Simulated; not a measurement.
Crystal: ScGa3.

```
Ga Sc
1.0
     4.09500    0.00000    0.00000
     0.00000    4.09500    0.00000
     0.00000    0.00000    4.09500
Ga Sc
3 1
Direct
  0.50000 0.50000 0.00000
  0.50000 0.00000 0.50000
  0.00000 0.50000 0.50000
  0.00000 0.00000 0.00000
```

- Program: an electronic-structure code
- Task: relaxation of cell and atoms
- Functional: RPBE
- Dispersion: D3(BJ)
- Potentials or basis: built-in PAW
- Cutoff: 420 eV (not typed: the program's choice for these potentials)
- k mesh: 7 × 7 × 7
- Occupations: fermi-dirac, width 0.05 eV
- Spin: no spin polarisation

At the start: volume 17.17 Å³/atom.

How do energy, volume and symmetry change on relaxing?

It ends after 8 steps and the volume is 13.76 Å³/atom (-19.9 %); space group Pm-3m (No. 221, to 0.05 Å).

Step by step:
```tsv
step	energy change (eV)	largest force (eV/Å)	volume (Å³)
1	0.0000	0.0000	68.67
2	-0.9262	0.0000	59.11
3	-1.0188	0.0000	53.22
4	-1.0467	0.0000	55.29
5	-1.0474	0.0000	55.05
6	-1.0420	0.0000	55.05
7	-1.0420	0.0000	55.03
8	-1.0420	0.0000	55.03
```

Final structure:
```
CELL_PARAMETERS angstrom
3.80354 0.00000 0.00000
0.00000 3.80354 0.00000
0.00000 0.00000 3.80354
ATOMIC_POSITIONS crystal
Ga 0.50000 0.50000 0.00000
Ga 0.50000 0.00000 0.50000
Ga 0.00000 0.50000 0.50000
Sc 0.00000 0.00000 0.00000
```

Caveat: the volume moved by over 15 %; the plane-wave basis is chosen anew once the cell has moved, so the energies of steps on either side of that aren't comparable; the volume moved by -20 % from the deposited cell, more than functionals usually miss; the PAW data sets come from PBE, with cores solved anew for the run's functional, which leaves a small shift of forces and pressure.

The RPBE+D3(BJ) cell relaxation behind this (4 atoms in its input) took 3.3 s of wall time on 2 threads of AMD EPYC 9R45 (Zen 5), with a peak memory of 0.45 GiB. Launch command: `dft run input.yaml --threads 2 --pin off --max-ram 5632MiB --backend cpu --events-out ev --progress --plain --runs-dir out`. The host was shared with other jobs. The program was a development build.
